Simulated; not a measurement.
CaS (Fm-3m): gap against strain (isotropic on every length)

CaS (started from an entry of an open crystallographic database), relaxed with r2SCAN in a plane-wave code, then strained (isotropic on every length; changes of length per length, axes as in the cell below) with the atoms relaxed again within the symmetry that is left. Space group Fm-3m (No. 225), cubic; conventional cell a = 5.696 Å, 23.10 Å³ an atom. Around Ca lie 6 S at 2.85 Å; around S lie 6 Ca at 2.85 Å. Calculated for a static, non-magnetic cell.

```yaml
crystal:
  lattice:
    - [0.00000, 2.84794, 2.84794]
    - [2.84794, 0.00000, 2.84794]
    - [2.84794, 2.84794, 0.00000]
  atoms:
    - { symbol: Ca, position: [0.00000, 0.00000, 0.00000] }
    - { symbol: S, position: [0.50000, 0.50000, 0.50000] }
```

Gaps are the least over each mesh (PBE 8×8×8, r2SCAN 8×8×8, HSE06 6×6×6 when unstrained) and the special points, which keep their unstrained names; stress is the change from the unstrained cell, compression positive.

```csv
strain (%),"gap, PBE (eV)","gap, r2SCAN (eV)","gap, HSE06 (eV)","edges, HSE06","mean stress, r2SCAN (GPa)","energy rise, r2SCAN (meV/atom)"
-0.97,2.295,2.731,3.337,Γ → X,+1.91,3.8
0.0,2.363,2.801,3.411,Γ → X,0.00,0.0
+1.88,2.477,2.917,3.534,Γ → X,-3.05,13.3
+3.68,2.564,3.007,3.629,Γ → X,-5.31,48.2
```

Between zero and the nearest strains the slope of the HSE06 gap against strain is +0.076 eV per percent for negative and +0.066 for positive strain.

The meshes of the hybrids are coarse, so their gaps aren't converged to the digits shown.

Wall time of the runs with 2 atoms in the input: PBE single point (4 runs), 0.46 to 0.87 s each; r2SCAN single point (4 runs), 0.91 to 2 s each; HSE06 single point (4 runs), 16 to 37 s each. They ran on 4 threads of Arm Neoverse N1 or Arm Neoverse V2. Each time covers all that its run computed. The hosts were shared, so the times are rough. The program was a development build.
